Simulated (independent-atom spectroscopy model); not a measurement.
**Photoelectron survey of RbAuBr₄**

Material: RbAuBr₄, density 4.921 g/cm³ (from a cell in the Crystallography Open Database). Simulated without chemical shifts from Dirac-Slater cross sections, dipole angular factors and TPP-2M paths; analyser transmission is flat. The TPP-2M gap parameter is set to 0, which shortens the paths if the solid is an insulator. Listed are full shells bound by more than 14 eV, with kinetic energy above 150 eV and area above 1 % of the strongest (a doublet is listed only if both partners pass the cuts on binding and kinetic energy, and then whole if its stronger partner passes 1 %); Auger lines and the 2s levels of N, O and F are left out, and shallow levels are bands in real solids.

Conditions: photon energy 1486.7 eV, 90° between source and analyser.

```tsv
binding energy (eV)	assignment	relative intensity
15.3	Rb 4p3/2	3.4
16.3	Rb 4p1/2	1.8
27.0	Br 4s	6.5
30.5	Rb 4s	2.2
57.2	Au 5p3/2	8.8
69.0	Br 3d5/2	48.9
70.0	Br 3d3/2	33.7
74.2	Au 5p1/2	3.7
83.9	Au 4f7/2	68.3
87.6	Au 4f5/2	53.6
107.2	Au 5s	3.9
112.0	Rb 3d5/2	17.9
113.0	Rb 3d3/2	12.3
182.0	Br 3p3/2	100.0
189.0	Br 3p1/2	51.4
239.1	Rb 3p3/2	29.4
248.7	Rb 3p1/2	15.1
257.0	Br 3s	47.8
326.7	Rb 3s	13.2
335.1	Au 4d5/2	75.3
353.2	Au 4d3/2	49.9
546.3	Au 4p3/2	33.8
642.7	Au 4p1/2	11.3
762.1	Au 4s	9.9
```
